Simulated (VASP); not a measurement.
This VASP 6.6.1 run on ZnNi needs a look.

run.py

```python
from ase.calculators.vasp import Vasp
from ase.io import read
from ase.optimize import FIRE

atoms = read('ZnNi.xyz')
atoms.set_initial_magnetic_moments([0.0, 0.0, 1.0, -1.0])
calc = Vasp(
    directory='calc',
    xc='pbesol',
    pp='PBE',
    setups='gw',
    prec='Low',
    encut=250,
    ediff=1e-07,
    ismear=-1,
    sigma=0.02,
    lreal=False,
    lasph=True,
    nelm=82,
    algo='Normal',
    isif=2,
    lwave=True,
    lcharg=False,
    ispin=2,
    lorbit=11,
    lmaxmix=4,
    ldautype=2,
    ldauprint=1,
    ivdw=13,
    ldau_luj={'Ni': {'L': 2, 'U': 8, 'J': 0}},
    kpts=[8, 8, 8],
    gamma=True,
)
atoms.calc = calc
opt = FIRE(atoms, trajectory='relax.traj')
converged = opt.run(fmax=0.02, steps=30)
print('converged:', converged)

print('energy (eV):', atoms.get_potential_energy())
print('free energy (eV):', atoms.get_potential_energy(force_consistent=True))
print('forces (eV/A):')
print(atoms.get_forces())
print('stress (eV/A^3, Voigt):', atoms.get_stress())
print('Fermi level (eV):', calc.get_fermi_level())
print('moment (muB):', atoms.get_magnetic_moment())
print('site moments (muB):', atoms.get_magnetic_moments())
print('cell (A, degrees):', atoms.cell.cellpar())
print('volume (A^3):', atoms.get_volume())
print('scaled positions:')
print(atoms.get_scaled_positions())
```

ZnNi.xyz

```xyz
4
Lattice="0.0000000000 2.7169576887 3.1705622428 2.7169576887 0.0000000000 3.1705622428 2.7169576887 2.7169576887 0.0000000000" Properties=species:S:1:pos:R:3 pbc="T T T"
Zn     1.3584788444      1.3584788444      1.5852811214
Zn     4.0754365331      4.0754365331      4.7558433642
Ni     0.0000000000      0.0000000000      0.0000000000
Ni     2.7169576887      2.7169576887      3.1705622428
```

Potentials or basis: VASP PAW PBE potentials, release 64 (Zn_sv_GW, Ni_sv_GW).

Command:

```bash
$ python run.py
```

Output:

```text

```

OUTCAR:

```text
ENCUT = 250.000000
   EDIFF = 1.00e-07
   GGA = PS
[... 342 lines left out ...]
  free energy    TOTEN  =       134.11831593 eV

  energy without entropy =      134.11917292  energy(sigma->0) =      134.11874442
```

**Question.** Diagnose the run.

**Answer.** The calculation hadn't finished when its time ran out. The input holds a flaw that was put in on purpose: cell relaxed at a low cutoff (ENCUT = 250; PREC = Low).

Cost: the PBEsol+D4+U relaxation behind this (4 atoms in its input) was stopped at its time limit after 5 min of wall time on one MPI rank of Intel Xeon Platinum 8488C (Sapphire Rapids). The host was shared with other jobs.
